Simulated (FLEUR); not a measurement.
# TiRh (P4/mmm) in FLEUR: further runs

One crystal, TiRh, is run at these levels: PBE; tasks: single point.

Everything below comes from runs of FLEUR MaX-R8.1 (later development tree). Logs are shortened: lines on timing, memory, paths and dates and some standing lists are left out, and cuts for length are marked.

## 1. The crystal as given

The structure is tetragonal, space group P4/mmm (No. 123). Conventional cell: a = 2.988 Å, b = 2.988 Å, c = 3.350 Å, α = 90.00°, β = 90.00°, γ = 90.00°. Rh (site symmetry 4/mmm) is surrounded by 8 Ti at 2.70 Å and 4 Rh at 2.99 Å. Ti (site symmetry 4/mmm) is surrounded by 8 Rh at 2.70 Å and 4 Ti at 2.99 Å.

## 2. Single point, PBE

Contents of inp.xml:

```xml
<?xml version="1.0" encoding="UTF-8" standalone="no"?>
<fleurInput fleurInputVersion="0.39">
   <comment>
      TiRh                                                                                                
   </comment>
   <calculationSetup>
      <cutoffs Kmax="3.5" Gmax="17.5" GmaxXC="17.5" numbands="0"/>
      <scfLoop itmax="60" minDistance="0.00001" maxIterBroyd="15" imix="Anderson" alpha="0.05" precondParam="0.0" spinf="2.0" sdNocoIR="T"/>
      <coreElectrons ctail="T" frcor="F" kcrel="0" coretail_lmax="0"/>
      <xcFunctional name="pbe" relativisticCorrections="F"/>
      <magnetism jspins="1"/>
      <soc l_soc="F" theta="0.0" phi="0.0" spav="F"/>
      <expertModes spex="0" secvar="F"/>
      <geometryOptimization l_f="F" forcealpha="1.0" forcemix="BFGS" epsdisp="0.00001" epsforce="0.00001"/>
      <ldaU l_linMix="F" mixParam="0.05" spinf="1.0"/>
   </calculationSetup>
   <cell>
      <bzIntegration valenceElectrons="29.0" mode="hist" fermiSmearingEnergy="0.00183747">
         <kPointListSelection listName="default-1"/>
         <!-- k-points included here -->
         <xi:include xmlns:xi="http://www.w3.org/2001/XInclude" href="kpts.xml"> </xi:include>
      </bzIntegration>
      <!-- symmetry operations included here -->
      <xi:include xmlns:xi="http://www.w3.org/2001/XInclude" href="sym.xml"> </xi:include>
      <bulkLattice scale="1.0">
         <bravaisMatrix>
            <row-1>    5.6465016603047999     0.0000000000000000     0.0000000000000000</row-1>
            <row-2>    0.0000000000000000     5.6465016603047999     0.0000000000000000</row-2>
            <row-3>    0.0000000000000000     0.0000000000000000     6.3305825174099999</row-3>
         </bravaisMatrix>
      </bulkLattice>
   </cell>
   <atomSpecies>
      <species name="Rhodium (Rh)" element="Rh" atomicNumber="45">
         <mtSphere radius="2.53" gridPoints="843" logIncrement="0.015"/>
         <atomicCutoffs lmax="9" lnonsphr="7"/>
         <electronConfig flipSpins="F">
            <coreConfig>(1s1/2) (2s1/2) (2p1/2) (2p3/2) (3s1/2) (3p1/2) (3p3/2) (3d3/2) (3d5/2)</coreConfig>
            <valenceConfig>(4s1/2) (4p1/2) (4p3/2) (5s1/2) (4d3/2) (4d5/2)</valenceConfig>
            <stateOccupation state="(5s1/2)" spinUp="0.500000" spinDown="0.500000"/>
            <stateOccupation state="(4d3/2)" spinUp="1.600000" spinDown="1.600000"/>
            <stateOccupation state="(4d5/2)" spinUp="2.400000" spinDown="2.400000"/>
         </electronConfig>
         <energyParameters s="5" p="5" d="4" f="4"/>
         <lo type="SCLO" l="0" n="4" eDeriv="0"/>
         <lo type="SCLO" l="1" n="4" eDeriv="0"/>
         <lo type="SCLO" l="1" n="4" eDeriv="1"/>
         <lo type="SCLO" l="2" n="4" eDeriv="2"/>
         <lo type="SCLO" l="3" n="4" eDeriv="2"/>
      </species>
      <species name="Titanium (Ti)" element="Ti" atomicNumber="22">
         <mtSphere radius="2.15" gridPoints="717" logIncrement="0.017"/>
         <atomicCutoffs lmax="8" lnonsphr="6"/>
         <electronConfig flipSpins="F">
            <coreConfig>(1s1/2) (2s1/2) (2p1/2) (2p3/2)</coreConfig>
            <valenceConfig>(3s1/2) (3p1/2) (3p3/2) (4s1/2) (3d3/2) (3d5/2)</valenceConfig>
            <stateOccupation state="(3d3/2)" spinUp="0.400000" spinDown="0.400000"/>
            <stateOccupation state="(3d5/2)" spinUp="0.600000" spinDown="0.600000"/>
         </electronConfig>
         <energyParameters s="4" p="4" d="3" f="4"/>
         <lo type="SCLO" l="0" n="3" eDeriv="0"/>
         <lo type="SCLO" l="1" n="3" eDeriv="0"/>
         <lo type="SCLO" l="1" n="3" eDeriv="1"/>
         <lo type="SCLO" l="2" n="3" eDeriv="2"/>
         <lo type="SCLO" l="3" n="4" eDeriv="2"/>
      </species>
   </atomSpecies>
   <atomGroups>
      <atomGroup species="Rhodium (Rh)">
         <relPos label="                   1">.0000000000 .0000000000 .0000000000</relPos>
         <force calculate="T" relaxXYZ="TTT"/>
      </atomGroup>
      <atomGroup species="Titanium (Ti)">
         <relPos label="                   2">1.000/2.000 1.000/2.000 1.000/2.000</relPos>
         <force calculate="T" relaxXYZ="TTT"/>
      </atomGroup>
   </atomGroups>
   <output dos="F" band="F" slice="F">
      <checks vchk="F" cdinf="F"/>
      <bandDOS minEnergy="-.5*Htr" maxEnergy="0.5*Htr" sigma="0.015" storeEVData="T"/>
      <vacuumDOS vacdos="F" integ="F" star="F" nstars="0" locx1="0.0" locy1="0.0" locx2="0.0" locy2="0.0" nstm="0" tworkf="0.0"/>
      <unfoldingBand unfoldBand="F" supercellX="1" supercellY="1" supercellZ="1"/>
      <plotting iplot="0" polar="F">
         <plot TwoD="T" vec1="  1.0  0.0  0.0" vec2="  0.0  1.0  0.0" vec3="  0.0  0.0  1.0" zero="  0.0  0.0  0.0" file="plot"/>
      </plotting>
      <chargeDensitySlicing numkpt="0" minEigenval="0.0" maxEigenval="0.0" nnne="0" pallst="F"/>
      <specialOutput eonly="F"/>
      <moessbauerParams electricFieldGradient="T" isomerShift="T" coreHyperfine="T" valenceHyperfine="T"/>
      <magneticCircularDichroism mcd="F" energyLo="-10.0" energyUp="0.0"/>
   </output>
  <!-- We include the file relax.xml here to enable relaxations (see documentation) -->
  <xi:include xmlns:xi="http://www.w3.org/2001/XInclude" href="relax.xml"> <xi:fallback/> </xi:include>
</fleurInput>
```

Contents of crystal.txt:

```
TiRh
&input cartesian=F /
2.9880000000  0.0000000000  0.0000000000
0.0000000000  2.9880000000  0.0000000000
0.0000000000  0.0000000000  3.3500000000
1.8897261246
1.0 1.0 1.0

2
45 0.0000000000  0.0000000000  0.0000000000
22 0.5000000000  0.5000000000  0.5000000000

&kpt div1=9 div2=9 div3=8 gamma=T /
```

Potentials or basis: all-electron, FLAPW.

Launch:

```console
inpgen -f crystal.txt -profile veryFastHighL
# inp.xml edited to the form shown
fleur_MPI
```

The program printed:

```text
Welcome to FLEUR        (www.flapw.de)
      MaX-Release 8.1          (www.max-centre.eu)

 ========== k-point set info ==========
 Selected k-point list: default-1
 k-point list type: mesh
 9 x 9 x 8
 Number of k points: 75

 ------------Calculation Setup---------------------------
 Number of MPI-tasks      :            1
 Number of PE/node        :            1
 Number of OMP-threads    :            1
 Most efficient MPI parallelization for:
           1           3           5          15          25          75
 Additional eigenvalue parallelization possible
 Number of basis functions:          230
 Approximate size of matrices (H+S) per k-point:         0.001 GB
 --------------------------------------------------------
 Iteration:     1   Distance:      19.59376006 me/bohr^3
 Iteration:     2   Distance:      14.29537257 me/bohr^3
 Iteration:     3   Distance:       8.34289328 me/bohr^3
 Iteration:     4   Distance:       4.38446552 me/bohr^3
 Iteration:     5   Distance:       3.49362244 me/bohr^3
 Iteration:     6   Distance:       1.28757002 me/bohr^3
 Iteration:     7   Distance:       0.56013578 me/bohr^3
 Iteration:     8   Distance:       0.08524999 me/bohr^3
 Iteration:     9   Distance:       0.06967535 me/bohr^3
 Iteration:    10   Distance:       0.01839044 me/bohr^3
 Iteration:    11   Distance:       0.01539967 me/bohr^3
 Iteration:    12   Distance:       0.00330818 me/bohr^3
 Iteration:    13   Distance:       0.00346702 me/bohr^3
 Iteration:    14   Distance:       0.00032044 me/bohr^3
 Iteration:    15   Distance:       0.00038579 me/bohr^3
 Iteration:    16   Distance:       0.00023602 me/bohr^3
 Iteration:    17   Distance:       0.00014249 me/bohr^3
 Iteration:    18   Distance:       0.00004317 me/bohr^3
 Iteration:    19   Distance:       0.00000748 me/bohr^3

 ********************************************************************
 Run finished successfully
 Stop message:
   all done
 ********************************************************************
```

It took 32 s on 1 thread of Arm Neoverse V1, shared host; peak memory 0.06 GiB.

What came out:

```yaml
Free_energy: -153448.8053 eV
Band_gap_on_the_k_mesh: none (metal or under the smearing width)
Valence_electrons_inside_the_program's_atomic_spheres: Rh 16.02; Ti 9.80 (radii Rh 2.53, Ti 2.15 bohr)
```

Levels at points of the mesh, in eV from the Fermi level:
| k point | band 10 | band 11 | band 12 | band 13 | band 14 | band 15 | band 16 | band 17 | band 18 | band 19 |
| --- | --- | --- | --- | --- | --- | --- | --- | --- | --- | --- |
| (0.00, 0.00, 0.00) | -5.17 | -5.06 | -2.43 | -2.43 | -1.76 | 0.34 | 1.23 | 2.53 | 2.62 | 2.62 |
| (0.00, 0.00, 0.50) | -4.12 | -3.84 | -2.25 | -2.25 | -1.36 | -1.23 | -0.44 | 0.79 | 0.79 | 1.91 |

Core levels (eV from the Fermi level):
| atom | levels |
| --- | --- |
| 1 Rh | 1s1/2 -23023.0, 2s1/2 -3334.2, 2p1/2 -3086.7, 2p3/2 -2942.1, 3s1/2 -593.0, 3p1/2 -496.2, 3p3/2 -471.3, 3d3/2 -299.9, 3d5/2 -295.0 |
| 2 Ti | 1s1/2 -4862.9, 2s1/2 -531.9, 2p1/2 -443.0, 2p3/2 -437.2 |

## 3. Single point, PBE

inp.xml, as its differences from that of step 2:

```diff
@@ -6,3 +6,3 @@
    <calculationSetup>
-      <cutoffs Kmax="3.5" Gmax="17.5" GmaxXC="17.5" numbands="0"/>
+      <cutoffs Kmax="4.0" Gmax="20.0" GmaxXC="20.0" numbands="0"/>
       <scfLoop itmax="60" minDistance="0.00001" maxIterBroyd="15" imix="Anderson" alpha="0.05" precondParam="0.0" spinf="2.0" sdNocoIR="T"/>
@@ -35,3 +35,3 @@
          <mtSphere radius="2.53" gridPoints="843" logIncrement="0.015"/>
-         <atomicCutoffs lmax="9" lnonsphr="7"/>
+         <atomicCutoffs lmax="7" lnonsphr="5"/>
          <electronConfig flipSpins="F">
@@ -52,3 +52,3 @@
          <mtSphere radius="2.15" gridPoints="717" logIncrement="0.017"/>
-         <atomicCutoffs lmax="8" lnonsphr="6"/>
+         <atomicCutoffs lmax="6" lnonsphr="4"/>
          <electronConfig flipSpins="F">
```

crystal.txt is that of step 2.

Potentials or basis: all-electron, FLAPW.

Launch:

```console
inpgen -f crystal.txt -profile fast
# inp.xml edited to the form shown
fleur_MPI
```

It took 39 s on 1 thread of Arm Neoverse V1, shared host; peak memory 0.07 GiB.

It converged, with:

| Quantity | Value |
| --- | --- |
| Free energy | -153448.8993 eV |
| Band gap on the k mesh | none (metal or under the smearing width) |
| Valence electrons inside the program's atomic spheres | Rh 16.03; Ti 9.81 (radii Rh 2.53, Ti 2.15 bohr) |

Levels at points of the mesh, in eV from the Fermi level:
| k point | band 11 | band 12 | band 13 | band 14 | band 15 | band 16 | band 17 | band 18 |
| --- | --- | --- | --- | --- | --- | --- | --- | --- |
| (0.00, 0.00, 0.00) | -5.05 | -2.42 | -2.42 | -1.76 | 0.33 | 1.23 | 2.52 | 2.62 |
| (0.00, 0.00, 0.50) | -3.83 | -2.25 | -2.25 | -1.36 | -1.24 | -0.43 | 0.77 | 0.77 |

Core levels (eV from the Fermi level):
```tsv
atom	levels
1 Rh	1s1/2 -23023.1, 2s1/2 -3334.2, 2p1/2 -3086.7, 2p3/2 -2942.1, 3s1/2 -593.0, 3p1/2 -496.2, 3p3/2 -471.3, 3d3/2 -299.9, 3d5/2 -295.0
2 Ti	1s1/2 -4862.8, 2s1/2 -531.8, 2p1/2 -443.0, 2p3/2 -437.2
```
